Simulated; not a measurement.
# Vibrations of TiSeS (P3m1) by finite displacements

```xyz
3
Lattice="3.4055 0.0000 0.0000 -1.7027 2.9492 0.0000 0.0000 0.0000 5.8729" Properties=species:S:1:pos:R:3 pbc="T T T"
Ti    0.0000    1.9661    5.7846
Se    1.7027    0.9831    1.5332
S     0.0000    0.0000    4.4281
```

The conventional cell has a = 3.405 Å, b = 3.405 Å, c = 5.873 Å, α = 90.00°, β = 90.00°, γ = 120.00°. Ti (atom 1) is surrounded by 3 S at 2.39 Å and 3 Se at 2.55 Å. Se (atom 2) is surrounded by 3 Ti at 2.55 Å. S (atom 3) is surrounded by 3 Ti at 2.39 Å.

Level of theory, where no other is named: PBEsol, PAW on the program's default frozen-core files (fitted under PBE), scalar-relativistic. k mesh 10×10×6, Fermi-Dirac smearing of 0.100 eV, cutoff 420 eV. The cell was relaxed by PAW under this functional, which moved its volume by -9 % from the database entry's. This phase needn't be the one found at ambient conditions.

Atoms are displaced by 0.0025 Å in the smallest supercells that hold the wave vectors of a 2×2×2 mesh. Negative values stand for unstable modes.

Task: What are the phonon energies at the solved wave vectors, in cm⁻¹?

Result: 

| q | point | modes (cm⁻¹) |
| --- | --- | --- |
| 0.000 0.000 0.000 | Gamma | 145.8 (×2), 240.9 (×2), 250.0, 359.0 |
| 0.500 0.000 0.000 | M | 100.5, 117.1, 134.8, 165.9, 207.7, 228.4, 233.8, 303.9, 354.5 |
| 0.000 0.000 0.500 | A | 31.1 (×2), 50.7, 144.7 (×2), 241.5 (×2), 243.7, 372.3 |
| 0.500 0.000 0.500 | L | 102.3, 109.8, 131.9, 165.9, 207.1, 229.2, 234.7, 303.2, 348.9 |

Task: Is the structure dynamically stable at these wave vectors?

Result: Yes, no mode is unstable there; wave vectors off this mesh aren't tested.

Task: How do the optical zone-centre modes decompose, and which are active?

Result: Point group 3m: Γ_opt = 2E + 2A1.

```json
{"label": "E", "cm⁻¹": "145.8", "activity": "IR and Raman", "mostly": "Se (49 %)"}
{"label": "E", "cm⁻¹": "240.9", "activity": "IR and Raman", "mostly": "S (71 %)"}
{"label": "A1", "cm⁻¹": "250.0", "activity": "IR and Raman", "mostly": "Se (48 %)"}
{"label": "A1", "cm⁻¹": "359.0", "activity": "IR and Raman", "mostly": "Ti (55 %)"}
```

In a metal the activity is that of symmetry alone; free carriers screen the infrared modes.

Task: The cell is scaled evenly to 58.100 and 59.869 Å³ (from 58.984), with free atoms relaxed and the shape held, so these aren't the values under hydrostatic pressure. What are the mode Grüneisen parameters γ = −d ln ω/d ln V?

Result: For the highest mode, 377.3 cm⁻¹ in the small cell and 367.4 in the large one give γ ≈ 0.89. From the change of the dynamical matrix on each mode:

```
point   cm⁻¹     γ
Gamma  145.8  0.74
Gamma  240.9  0.58
Gamma  250.0  0.56
Gamma  359.0  0.78
    M  100.5  2.12
    M  117.1  1.83
    M  134.8  1.41
    M  165.9  0.80
    M  207.7  1.57
    M  228.4  0.53
    M  233.8  0.73
    M  303.9  0.79
    M  354.5  0.63
    A   31.1  4.55
    A   50.7  5.72
    A  144.7  0.61
    A  241.5  0.44
    A  243.7  0.25
    A  372.3  0.89
    L  102.3  1.93
    L  109.8  1.39
    L  131.9  1.17
    L  165.9  0.89
    L  207.1  1.58
    L  229.2  0.57
    L  234.7  0.78
    L  303.2  0.77
    L  348.9  0.62
```

Weighted by the modes' heat capacities at 300 K, the mean on this mesh is 1.23; it moves with the q mesh, and a coarse one overweights the zone boundary.

Keep in mind: frozen-core PAW files fitted under PBE, their cores solved anew for the functional of the run; responses of metals move with mesh and smearing; no dispersion correction, so the spacing and stiffness between layers or molecules are poor.

One of the runs behind this, the PBEsol phonon run, took 14 min of wall time on 2 threads of Arm Neoverse V1, with a peak memory of 1 GiB. Command: `dft run input.yaml --threads 2 --pin off --max-ram 6144MiB --backend cpu --events-out ev --progress --plain --runs-dir out`. The host was shared, and the program was a development build.
